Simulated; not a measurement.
# CrN (F-43m): settings compared, part 2 of 2

## Step 5: Projected density of states, LDA+U, collinear spin, ferromagnetic start

Contents of input.yaml:

```yaml
crystal:
  lattice:
    - [0.0, 2.19985822, 2.19985822]
    - [2.19985822, 0.0, 2.19985822]
    - [2.19985822, 2.19985822, 0.0]
  atoms:
    - { symbol: Cr, position: [0.75, 0.75, 0.75], spin: 3.0 }
    - { symbol: "N", position: [0.0, 0.0, 0.0] }
hamiltonian:
  xc: lda
  pseudopotentials: { kind: paw }
  hubbard: { sites: [{ species: Cr, l: d, u_eff: 3.0 }] }
magnetization:
  spin_polarized: true
kpoints:
  mp_grid: { grid: [10, 10, 10] }
scf:
  occupations: { method: fermi_dirac, width: 0.05 }
  n_extra_bands: 6
output:
  forces: true
  stress: true
  eigenvalues: true
  dos: { projected: true, de: 0.05, nscf_kmesh: { grid: [15, 15, 15] } }
```

Launch:

```
$ dft run input.yaml --threads 2 --pin off --max-ram 5632MiB --backend cpu --events-out ev --progress --plain --runs-dir out
```

Wall time 18 s (2 threads of Arm Neoverse V2, shared host); peak memory 0.5 GiB.

Results (log left out):

- Free energy: -3695.2084 eV
- Pressure: -5.8 GPa
- Band gap on the k mesh: none (metal or under the smearing width)
- Net moment: 2.33 μB per cell
- Absolute moment: 2.74 μB per cell
- Site moments: Cr +1.98; N -0.19 μB
- Density of states at the Fermi level: 0.56 states/eV per cell

Levels at points of the mesh, in eV from the Fermi level:
Spin up:
```csv
k point,band 8,band 9,band 10,band 11,band 12,band 13,band 14,band 15
"(0.00, 0.00, 0.00)",-6.05,-2.92,-2.92,2.38,3.71,3.71,3.71,14.68
"(0.00, 0.00, -0.50)",-5.75,-2.28,-2.28,-0.82,2.06,2.06,7.17,9.10
"(0.00, -0.50, -0.50)",-4.21,-2.80,-2.28,-0.60,0.05,0.05,7.28,11.02
```
Spin down:
| k point | band 4 | band 5 | band 6 | band 7 | band 8 | band 9 | band 10 | band 11 | band 12 | band 13 |
| --- | --- | --- | --- | --- | --- | --- | --- | --- | --- | --- |
| (0.00, 0.00, 0.00) | -42.01 | -16.44 | -5.04 | -5.04 | -5.04 | 1.95 | 1.95 | 2.70 | 5.25 | 5.25 |
| (0.00, 0.00, -0.50) | -42.03 | -15.03 | -6.40 | -4.51 | -4.51 | 1.41 | 2.15 | 2.15 | 3.83 | 3.83 |
| (0.00, -0.50, -0.50) | -42.07 | -14.63 | -6.55 | -3.82 | -3.82 | -0.80 | 2.41 | 2.41 | 2.69 | 2.74 |

States per cell in windows of 0.5 eV (zero at the Fermi level; states under -8 eV left out):
```
from (eV)    up  down  Cr 3d up  Cr 3d down  N 2p down  N 2p up  Cr 4s up  Cr 4s down
     -8.0  0.08  0.00      0.04        0.00       0.00     0.04      0.00        0.00
     -7.5  0.29  0.00      0.14        0.00       0.00     0.14      0.01        0.00
     -7.0  0.59  0.00      0.22        0.00       0.00     0.32      0.03        0.00
     -6.5  0.04  0.46      0.02        0.10       0.32     0.02      0.00        0.03
     -6.0  0.81  0.51      0.40        0.11       0.36     0.39      0.01        0.03
     -5.5  0.64  0.03      0.28        0.01       0.02     0.34      0.01        0.00
     -5.0  0.35  0.92      0.12        0.26       0.64     0.21      0.01        0.01
     -4.5  0.20  0.81      0.05        0.20       0.59     0.15      0.00        0.00
     -4.0  0.00  0.27      0.00        0.04       0.22     0.00      0.00        0.00
     -3.5  0.13  0.00      0.12        0.00       0.00     0.00      0.01        0.00
     -3.0  0.88  0.00      0.82        0.00       0.00     0.04      0.01        0.00
     -2.5  0.91  0.00      0.83        0.00       0.00     0.07      0.01        0.00
     -2.0  0.07  0.00      0.06        0.00       0.00     0.01      0.00        0.00
     -1.5  0.11  0.00      0.07        0.00       0.00     0.03      0.00        0.00
     -1.0  0.39  0.12      0.24        0.11       0.00     0.10      0.01        0.00
     -0.5  0.15  0.19      0.09        0.16       0.01     0.05      0.00        0.00
      0.0  0.28  0.17      0.19        0.15       0.02     0.06      0.00        0.00
      0.5  0.37  0.18      0.23        0.16       0.02     0.10      0.00        0.00
      1.0  0.46  0.36      0.26        0.33       0.02     0.16      0.00        0.00
      1.5  0.46  0.58      0.24        0.53       0.03     0.18      0.00        0.01
      2.0  0.37  0.85      0.18        0.77       0.04     0.16      0.00        0.01
      2.5  0.24  0.45      0.11        0.38       0.04     0.10      0.01        0.00
      3.0  0.13  0.53      0.06        0.40       0.07     0.07      0.00        0.01
      3.5  0.05  0.59      0.02        0.39       0.13     0.03      0.00        0.02
      4.0  0.03  0.56      0.00        0.38       0.14     0.01      0.01        0.00
      4.5  0.03  0.31      0.00        0.20       0.09     0.01      0.02        0.01
      5.0  0.04  0.19      0.00        0.10       0.06     0.01      0.02        0.01
      5.5  0.05  0.04      0.00        0.01       0.01     0.01      0.03        0.02
      6.0  0.07  0.05      0.00        0.01       0.01     0.01      0.04        0.03
      6.5  0.09  0.06      0.00        0.01       0.01     0.01      0.05        0.04
      7.0  0.14  0.08      0.00        0.01       0.01     0.01      0.07        0.05
      7.5  0.18  0.11      0.00        0.01       0.01     0.01      0.08        0.06
```

Eigenvalues of the final occupation matrices:
| site | spin | trace | eigenvalues |
| --- | --- | --- | --- |
| site 1 | 1 | 3.65 | 0.60 0.60 0.60 0.93 0.93 |
| site 1 | 2 | 1.11 | 0.10 0.10 0.30 0.30 0.30 |

Caveat: the magnetic or orbital state may not be the lowest; the pressure holds a Pulay correction of +0.7 GPa for the finite cutoff; a cell with one magnetic atom can't hold antiferromagnetic order, which such compounds often take; the PAW data sets come from PBE, with cores solved anew for the run's functional, which leaves a small shift of forces and pressure; the density of states is complete only up to the lowest level of the last band computed. The state reached can hang on the start; a lower one may exist.

## Step 6: Projected density of states, LDA+U, collinear spin, ferromagnetic start

Changes to input.yaml since step 5:

```diff
@@ -11,3 +11,3 @@
   pseudopotentials: { kind: paw }
-  hubbard: { sites: [{ species: Cr, l: d, u_eff: 3.0 }] }
+  hubbard: { sites: [{ species: Cr, l: d, u_eff: 4.0 }] }
 magnetization:
```

Potentials or basis: built-in PAW.

Launch:

```
$ dft run input.yaml --threads 2 --pin off --max-ram 5632MiB --backend cpu --events-out ev --progress --plain --runs-dir out
```

What it wrote:

```text
Warning: RAYON_NUM_THREADS=2 ignored (pool sized by the plan → 2); use --threads N
Cr: projections on atomic orbitals take those of the free atom [Ne] 3s2 3p6 3d5 4s1, of charge +0.00 (hamiltonian.pseudopotentials.projection_atoms); the dataset's partial waves leave at most 7.0e-7 of an orbital's norm unspanned inside its sphere
N: projections on atomic orbitals take those of the free atom [He] 2s2 2p3, of charge +0.00 (hamiltonian.pseudopotentials.projection_atoms); the dataset's partial waves leave at most 9.3e-9 of an orbital's norm unspanned inside its sphere
scf.n_extra_bands = 6 over 10 filled bands (N_el = 19.0): the run solves 16 bands
Engine: dft, aarch64-unknown-linux-gnu
Pseudopotentials: kind: paw
Pseudopotential: Cr, paw, valence charge 14, recommended cutoff 420 eV (normal), Cr.paw
Pseudopotential: N, paw, valence charge 5, recommended cutoff 420 eV (normal), N.paw
Functional definition: SPW92
  exchange = slater_x
  correlation = pw_c
Crystal: 2 atoms, lattice volume = 21.292 Å³
Basis set: ecut = 420 eV, 411 PW (Γ)
Bands: 16, of which v1, the nominal top of the filled ones, is band 10 counted from 1 (9 counted from 0)
Symmetry: 24 space group operations
Space group: F-43m (ITA 216), of the structure as read, at distance tolerance 2.8e-5 Å
Magnetic group: BNS 216.74 (UNI 1576), of the structure as read, at distance tolerance 2.8e-5 Å
k-points: 47 of 1000 (time reversal used)
Non-local potential: Cr, projectors of the file, l = 0: 3, l = 1: 2, l = 2: 3, l = 3: 1
Non-local potential: N, projectors of the file, l = 0: 2, l = 1: 2, l = 2: 1
PAW form: soft (Blöchl's): semilocal exchange-correlation on the pseudo side does not see the compensation charge
PAW frozen core: Cr, regenerated for the run's functional, and the local potential with it (the file was generated under x = pbe(κ = 0.804, μ = 0.2195149727645171), c = pbe(β = 0.06672455060314922))
PAW frozen core: N, regenerated for the run's functional, and the local potential with it (the file was generated under x = pbe(κ = 0.804, μ = 0.2195149727645171), c = pbe(β = 0.06672455060314922))
PAW one-centre angular grid: Cr, 590 points (default); XC on 64 Gauss nodes
PAW one-centre angular grid: N, 110 points (default); XC on 64 Gauss nodes
Initial density: superposition of atomic densities (chi_scale 0.1, normalization cell, long waves kept (reshape's long-wave potential 0.00 eV rms))
Starting moments: Σ|m| = 3 μB on 1 of 2 sites
Initial wavefunctions: pseudopotential atomic-orbital guess
Functional: x = slater, c = lda
SCF iter   1: F=—  HF=-3695.101921 eV  |F-HF|=—  |Δ(HF+E_count)|=         —  Δρ=9.29e-2 (↑9.29e-2 ↓7.88e-2)  dr2=5.61e0  dr2_m=2.99e-1  M=2.954 μB ∫|m|=3.206 μB  β_m=0.30  ethr=3.10e-3  ⟨swp⟩=3.8  Hψ=6406  notcnv=0
[... 14 lines left out ...]
SCF iter  13: F=—  HF=-3694.416544 eV  |F-HF|=—  |Δ(HF+E_count)|=   8.07e-6  Δρ=5.46e-5 (↑5.46e-5 ↓4.46e-5)  dr2=8.55e-8  dr2_m=4.59e-7  M=2.947 μB ∫|m|=3.577 μB  β_m=0.94  ethr=5.26e-10  ⟨swp⟩=5.9  Hψ=7761  notcnv=0
SCF iter  14: F=-3694.416545 eV  HF=-3694.416545 eV  |F-HF|=1.64e-9  |Δ(HF+E_count)|=   1.00e-6  Δρ=3.34e-6 (↑2.53e-6 ↓3.34e-6)  dr2=4.68e-10  dr2_m=1.61e-9  M=2.946 μB ∫|m|=3.575 μB  ethr=4.50e-10  ⟨swp⟩=5.0  Hψ=6077  notcnv=0
SCF 1 converged in 14 iterations: F = -3694.416545 eV  dr2 = 4.68e-10
NSCF: frozen V_eff on 120 k-points
SCF converged after 14 iterations
Magnetization: 2.9455 μB (10.9728 up, 8.0272 down)
Absolute magnetization: 3.5752 μB (∫|ρ↑−ρ↓|, with the PAW one-centre terms)
Spin contamination: 0.1520 ħ² per cell (⟨S²⟩ above its minimum at these occupations)
Per-site moments (μB) at R_I (Å): [(2.4685382605578123, 0.7858674050881566), (-0.2962431653519364, 0.7858674050881566)]
Free energy (F): -3694.416545 eV
Harris-Foulkes:  -3694.416545 eV  (|F-HF|=1.64e-9)
Internal energy: -3694.408515 eV  (E = F + TS)
E sigma→0 (E₀):  -3694.412530 eV
Entropy (-TS):   -0.008029 eV (-4.015 meV/atom)
Fermi energy:    13.844278 eV
--- Per-component energies (eV) ---
  E_band       = -209.234638
  E_kinetic    = 473.569399
  E_local      = -1713.038000  (includes V_loc(G=0)·N_el)
  E_nonlocal   = 134.855308
  E_hartree    = 707.468444
  E_xc         = -197.067787
  E_vxc        = -252.531657  (∫ρ·V_xc dr)
  E_hubbard    = 2.741160  (on-site DFT+U / exact-exchange correction)
  E_vhub       = -3.861315  (the Hubbard potential's part of the band-sum identity)
  E_paw        = -1261.540200  (= ΣΔE_a)
  E_vpaw       = -263.165624  (= ΣTr[D̂ρ^β])
  E_aug_tail   = 0.000435  (compensation charges beyond the density's cutoff)
  E_ewald      = -1841.842444
  E_core_change = 0.445169  (= ΣΔE_core)
  E_smearing   = -0.008029  (= −TS)
  E_closure    = -0.000000  (closes the sum)
  Σ components = -3694.416545   (vs F -3694.416545, Δ=0.00e0)
--- Forces (eV/Å), atoms counted from 1 ---
  atom   1  Cr     0.00000000    -0.00000000    -0.00000000
  atom   2  N     -0.00000000     0.00000000     0.00000000
  max |Σ_I F_I| component: 1.16e-16 eV/Å
--- Stress (GPa, compression-positive) ---
       10.820986       0.000000       0.000000
       -0.000000      10.820986      -0.000000
        0.000000      -0.000000      10.820986
  P = ⅓ Tr σ = 10.8210 GPa (108.210 kbar)
--- Band table (eV; the first three rows and the last of 94) ---
  k-point 0 ↑: bands = ["-59.0174", "-30.6649", "-30.6649", "-30.6649", "-2.6625", "7.3780", "7.3780", "7.3780", "10.3642", "10.3642", "15.9190", "17.2854", "17.2854", "17.2854", "28.2377", "28.2377"]
  k-point 1 ↑: bands = ["-59.0157", "-30.6805", "-30.6672", "-30.6672", "-2.5376", "7.2241", "7.4421", "7.4421", "10.3409", "10.3409", "16.1318", "17.1515", "17.1803", "17.1803", "27.0703", "28.4051"]
  k-point 2 ↑: bands = ["-59.0122", "-30.7212", "-30.6732", "-30.6732", "-2.2097", "6.9283", "7.5825", "7.5825", "10.3473", "10.3473", "15.5220", "16.8595", "16.8595", "17.9167", "25.1193", "28.6176"]
  k-point 46 ↓: bands = ["-55.9494", "-27.8528", "-27.8003", "-27.7683", "-0.7894", "8.0240", "9.1791", "9.8836", "13.8646", "15.9147", "17.3232", "17.4468", "18.5009", "23.5294", "25.5075", "27.9203"]
Occupation matrices written to <dir>
```

It took 6.6 s on 2 threads of Arm Neoverse V2, shared host; peak memory 0.31 GiB.

What came out:

| Property | Result |
| --- | --- |
| Free energy | -3694.4165 eV |
| Pressure | 10.8 GPa |
| Band gap on the k mesh | none (metal or under the smearing width) |
| Net moment | 2.95 μB per cell |
| Absolute moment | 3.58 μB per cell |
| Site moments | Cr +2.47; N -0.30 μB |
| Density of states at the Fermi level | 0.96 states/eV per cell |

Levels at points of the mesh, in eV from the Fermi level:
Spin up:
| k point | band 9 | band 10 | band 11 | band 12 | band 13 | band 14 |
| --- | --- | --- | --- | --- | --- | --- |
| (0.00, 0.00, 0.00) | -3.48 | -3.48 | 2.07 | 3.44 | 3.44 | 3.44 |
| (0.00, 0.00, -0.50) | -2.83 | -2.83 | -1.36 | 1.73 | 1.73 | 6.87 |
| (0.00, -0.50, -0.50) | -3.52 | -2.82 | -0.87 | -0.49 | -0.49 | 6.97 |
Spin down:
```csv
k point,band 5,band 6,band 7,band 8,band 9,band 10,band 11,band 12
"(0.00, 0.00, 0.00)",-16.56,-4.78,-4.78,-4.78,2.66,2.69,2.69,5.95
"(0.00, 0.00, -0.50)",-15.07,-6.45,-4.34,-4.34,2.25,2.95,2.95,4.54
"(0.00, -0.50, -0.50)",-14.68,-6.52,-3.84,-3.84,-0.06,3.23,3.40,3.40
```

States per cell in windows of 1 eV (zero at the Fermi level; states under -8 eV left out):
| from (eV) | up | down | Cr 3d down | Cr 3d up | N 2p down | N 2p up | Cr 4s up | Cr 4s down |
| --- | --- | --- | --- | --- | --- | --- | --- | --- |
| -8.0 | 0.88 | 0.00 | 0.00 | 0.39 | 0.00 | 0.43 | 0.04 | 0.00 |
| -7.0 | 0.85 | 0.63 | 0.11 | 0.46 | 0.46 | 0.37 | 0.01 | 0.04 |
| -6.0 | 0.92 | 0.41 | 0.08 | 0.43 | 0.29 | 0.46 | 0.02 | 0.02 |
| -5.0 | 0.26 | 1.90 | 0.40 | 0.09 | 1.45 | 0.17 | 0.00 | 0.01 |
| -4.0 | 1.23 | 0.06 | 0.01 | 1.12 | 0.05 | 0.07 | 0.02 | 0.00 |
| -3.0 | 0.76 | 0.00 | 0.00 | 0.68 | 0.00 | 0.07 | 0.01 | 0.00 |
| -2.0 | 0.53 | 0.00 | 0.00 | 0.32 | 0.00 | 0.15 | 0.02 | 0.00 |
| -1.0 | 0.48 | 0.04 | 0.03 | 0.29 | 0.00 | 0.13 | 0.00 | 0.00 |
| 0.0 | 0.76 | 0.40 | 0.35 | 0.40 | 0.02 | 0.28 | 0.00 | 0.01 |
| 1.0 | 0.79 | 0.40 | 0.35 | 0.37 | 0.03 | 0.36 | 0.00 | 0.01 |
| 2.0 | 0.38 | 1.38 | 1.26 | 0.16 | 0.06 | 0.18 | 0.01 | 0.01 |
| 3.0 | 0.09 | 1.07 | 0.86 | 0.03 | 0.09 | 0.04 | 0.01 | 0.04 |
| 4.0 | 0.07 | 1.22 | 0.90 | 0.00 | 0.22 | 0.01 | 0.03 | 0.01 |
| 5.0 | 0.11 | 0.59 | 0.39 | 0.00 | 0.15 | 0.02 | 0.06 | 0.02 |
| 6.0 | 0.22 | 0.13 | 0.02 | 0.01 | 0.01 | 0.02 | 0.12 | 0.06 |
| 7.0 | 0.38 | 0.20 | 0.02 | 0.01 | 0.01 | 0.02 | 0.15 | 0.11 |

Eigenvalues of the final occupation matrices:
```tsv
site	spin	trace	eigenvalues
site 1	1	3.95	0.70 0.70 0.70 0.93 0.93
site 1	2	0.72	0.08 0.08 0.18 0.18 0.18
```

Caveat: the magnetic or orbital state may not be the lowest; the pressure holds a Pulay correction of +0.7 GPa for the finite cutoff; a cell with one magnetic atom can't hold antiferromagnetic order, which such compounds often take; the PAW data sets come from PBE, with cores solved anew for the run's functional, which leaves a small shift of forces and pressure; the density of states is complete only up to the lowest level of the last band computed. The state reached can hang on the start; a lower one may exist.

## Step 7: Summary

| level | U | hubbard projectors | double counting | gap on the mesh (eV) | pressure (GPa) | moment (μB) |
| --- | --- | --- | --- | --- | --- | --- |
| LDA | - | - | - | none | -18.0 | 1.67 |
| LDA+U | Cr d U = 1 eV | ortho-atomic (the default) | fll (the default) | none | -12.7 | 2.05 |
| LDA+U | Cr d U = 2 eV | ortho-atomic (the default) | fll (the default) | none | -9.0 | 2.23 |
| LDA+U | Cr d U = 3 eV | ortho-atomic (the default) | fll (the default) | none | -5.8 | 2.33 |
| LDA+U | Cr d U = 4 eV | ortho-atomic (the default) | fll (the default) | none | 10.8 | 2.95 |

Alike in all rows: task projected density of states; potentials or basis built-in PAW; spin collinear, ferromagnetic start; cell as given; k mesh 10 × 10 × 10; cutoff (eV) 420; smearing fermi-dirac 0.05 eV.

Every run on the cell as given and a fine mesh finds a metal. The pressure there spans -18.0 GPa (LDA) to 10.8 GPa (LDA+U); a positive pressure means that this level wants a larger cell, a negative one a smaller.

Caveats: a cell with one magnetic atom can't hold antiferromagnetic order, which such compounds often take; the PAW data sets come from PBE, with cores solved anew for the run's functional, which leaves a small shift of forces and pressure; the density of states is complete only up to the lowest level of the last band computed; the magnetic or orbital state may not be the lowest (some runs).

Total energies depend on the potentials used, so only differences within one code and one set of settings carry meaning.
